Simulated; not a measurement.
Computed with DFT PBE, scalar-relativistic, plane waves, PAW. All cells share a 420 eV cutoff and Γ-centred k meshes spaced at most about 0.3 Å⁻¹ (about 0.25 or finer for metals, 2π included). No spin polarisation.

Temperature and zero-point effects are left out.

Compare these two cells of CdSiP2, each relaxed at this level.

A.

```
Cd Si P
1.0
     2.64567    0.00000    0.00000
     0.00000    3.60154    0.00000
     0.00000    0.00000    7.42739
Cd Si P
1 1 2
Direct
  0.50000 0.50000 0.50000
  0.00000 0.50000 0.00000
  0.00000 0.00000 0.22110
  0.00000 0.00000 0.77890
```

B.

```
Cd Si P
1.0
    -2.86225    2.86225    5.28981
     2.86225   -2.86225    5.28981
     2.86225    2.86225   -5.28981
Cd Si P
2 2 4
Cartesian
  0.0000 2.8622 2.6449
  0.0000 0.0000 0.0000
  0.0000 0.0000 5.2898
  2.8622 0.0000 2.6449
  1.1701 1.4311 6.6123
  1.4311 -1.1701 3.9674
  1.6922 1.4311 1.3225
  1.4311 4.0323 -1.3225
```

Task: Which would you expect to be lower, and how large is the difference?

Result: B is lower, by 0.46 eV/atom. A has space group Pmmm (No. 47), 17.7 Å³/atom and no gap on its mesh; B has the chalcopyrite type, space group I-42d (No. 122), 21.7 Å³/atom and a gap of 1.42 eV. Counting P atoms around Cd and Si (those within 1.25 times the shortest such distance or 1.15 times the sum of covalent radii; the shortest distance is added where it is long for a bond), A has Cd 8 from 3.0 Å, Si 4 and B has Cd 4, Si 4. The lower one is the more open, so pressure narrows the difference. Origin: A, invented; B, reached from a Materials Project cell.

Kohn–Sham gaps at this level usually fall short of measured ones. Cells relaxed within their symmetry can be saddle points.
